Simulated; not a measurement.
Input for the program (plane-wave DFT, PAW):

```yaml
crystal:
  lattice:
    - [2.1247504, -5.6663137718, 0.0]
    - [2.1247504, 5.6663137718, 0.0]
    - [0.0, 0.0, 4.32819242]
  atoms:
    - { symbol: Ca, position: [0.35566138, 0.64433862, 0.75] }
    - { symbol: Ca, position: [0.64433862, 0.35566138, 0.25] }
    - { symbol: Ga, position: [0.06499498, 0.93500502, 0.75] }
    - { symbol: Ga, position: [0.93500502, 0.06499498, 0.25] }
basis:
  ecutwfc: 420
kpoints:
  mp_grid: { grid: [10, 10, 10] }
hamiltonian:
  xc: pbe
scf:
  occupations: { method: gaussian, width: 0.1 }
output:
  forces: true
  stress: true
  eigenvalues: true
  populations: true
```

It can be run as
```bash
dft run input.yaml --threads 1 --pin off --backend cpu --events-out ev --progress --plain --runs-dir out  # memory cap (--max-ram) not shown
```

Computed with an electronic-structure code, DFT PBE, scalar-relativistic, plane waves, PAW.

Part of what the program printed, abridged (final results; tables in files aren't shown):

```
SCF 1 converged in 7 iterations: F = -11201.632601 eV  dr2 = 3.56e-8
SCF converged after 7 iterations
Free energy (F): -11201.632601 eV
Harris-Foulkes:  -11201.632601 eV  (|F-HF|=8.56e-9)
Internal energy: -11201.618590 eV  (E = F + TS)
E sigma→0 (E₀):  -11201.625595 eV
Entropy (-TS):   -0.014010 eV (-3.503 meV/atom)
Fermi energy:    7.370817 eV
--- Per-component energies (eV) ---
  E_band       = -406.299250
  E_kinetic    = 786.549518
  E_local      = -5796.593438  (includes V_loc(G=0)·N_el)
  E_nonlocal   = 970.538280
  E_hartree    = 2516.219499
  E_xc         = -413.303519
  E_vxc        = -458.954847  (∫ρ·V_xc dr)
  E_paw        = -5687.703645  (= ΣΔE_a)
  E_vpaw       = -940.280441  (= ΣTr[D̂ρ^β])
  E_aug_tail   = -0.000251  (compensation charges beyond the density's cutoff)
  E_ewald      = -3577.325034
  E_smearing   = -0.014010  (= −TS)
--- Forces (eV/Å), atoms counted from 1 ---
  atom   1  Ca     0.00000000     0.06130742     0.00000000
  atom   2  Ca     0.00000000    -0.06130742     0.00000000
  atom   3  Ga     0.00000000    -0.15164304     0.00000000
  atom   4  Ga     0.00000000     0.15164304     0.00000000
--- Stress (GPa, compression-positive) ---
        0.424410       0.000000       0.000000
        0.000000       0.956614       0.000000
        0.000000       0.000000       1.016348
  P = ⅓ Tr σ = 0.7991 GPa (7.991 kbar)
--- Band table (eV; the first three rows and the last of 186) ---
  k-point 0: bands = ["-33.7583", "-33.7424", "-14.8277", "-14.7863", "-14.7863", "-14.7544", "-14.7252", "-14.7183", "-7.0437", "-7.0051", "-6.9736", "-6.9637", "-6.9168", "-6.8579", "-6.8195", "-6.8110", "-6.7786", "-6.7127", "-0.7773", "3.5497", "5.9544", "7.0844", "7.5081", "7.8237", "9.2217", "9.9465", "10.0046", "10.8615"]
  k-point 1: bands = ["-33.7578", "-33.7427", "-14.8249", "-14.7881", "-14.7854", "-14.7550", "-14.7296", "-14.7204", "-7.0501", "-7.0052", "-6.9728", "-6.9512", "-6.9197", "-6.8560", "-6.8167", "-6.8104", "-6.7929", "-6.7053", "-0.6954", "3.5181", "6.0223", "6.3838", "7.5238", "8.4384", "9.1518", "9.7172", "9.9272", "10.9055"]
  k-point 2: bands = ["-33.7564", "-33.7435", "-14.8169", "-14.7923", "-14.7826", "-14.7568", "-14.7414", "-14.7267", "-7.0588", "-7.0065", "-6.9707", "-6.9275", "-6.9266", "-6.8506", "-6.8214", "-6.8098", "-6.8066", "-6.6960", "-0.4513", "3.3077", "5.6979", "6.2179", "7.5745", "8.8212", "8.8220", "9.2551", "9.9648", "10.7493"]
  k-point 185: bands = ["-33.7491", "-33.7491", "-14.8356", "-14.8356", "-14.7683", "-14.7683", "-14.7226", "-14.7226", "-7.0377", "-7.0377", "-6.9565", "-6.9565", "-6.8834", "-6.8834", "-6.8233", "-6.8233", "-6.7288", "-6.7288", "1.4178", "1.4178", "5.0373", "5.0373", "8.4238", "8.4238", "9.3069", "9.3069", "10.4863", "10.4863"]
--- Löwdin populations: 4 sites ---
  site symbol q [e]
     0     Ca      8.4374
     1     Ca      8.4374
     2     Ga     14.2979
     3     Ga     14.2979
  spilling = 0.011510 (of n_electrons = 46.000000)
```

The run converged.

Cost: the PBE single point behind this (4 atoms in its input) took 40 s on one thread (processor not recorded). The program was a development build.
